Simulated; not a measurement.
TiAl: the effect of functional

Crystal: TiAl.

```
CELL_PARAMETERS angstrom
3.13610 0.00000 0.00000
0.00000 3.13610 0.00000
0.00000 0.00000 3.13610
ATOMIC_POSITIONS crystal
Ti 0.00000 0.00000 0.00000
Al 0.50000 0.50000 0.50000
```

The cell comes from a database or a generator and needn't be the stable form of this composition.

The cell isn't the ideal one: volume scaled by 0.96.

Alike in all runs:

| Item | Value |
| --- | --- |
| Program | unnamed code |
| Task | single point |
| Potentials or basis | all-electron LAPW, scalar-relativistic |
| Basis error allowed | 0.001 eV/atom |
| k mesh | 8 × 8 × 8 |
| Occupations | fermi-dirac, width 0.05 eV |
| Spin | no spin polarisation |

```csv
functional,cutoff,pressure (GPa)
LDA,212 eV (chosen from the basis error),-1.3
PBEsol,211 eV (chosen from the basis error),2.4
r2SCAN,211 eV (chosen from the basis error),?
```

**Question.** What does the run with functional r2SCAN give?

**Answer.** Pressure 4.5 GPa.

Time and hardware: 3 timed runs behind this (inputs of 2 atoms) took 15 to 23 s of wall time each, on one thread of Intel Xeon at 2.5 GHz (Skylake/Cascade Lake). The hosts were shared, and the program was a development build.
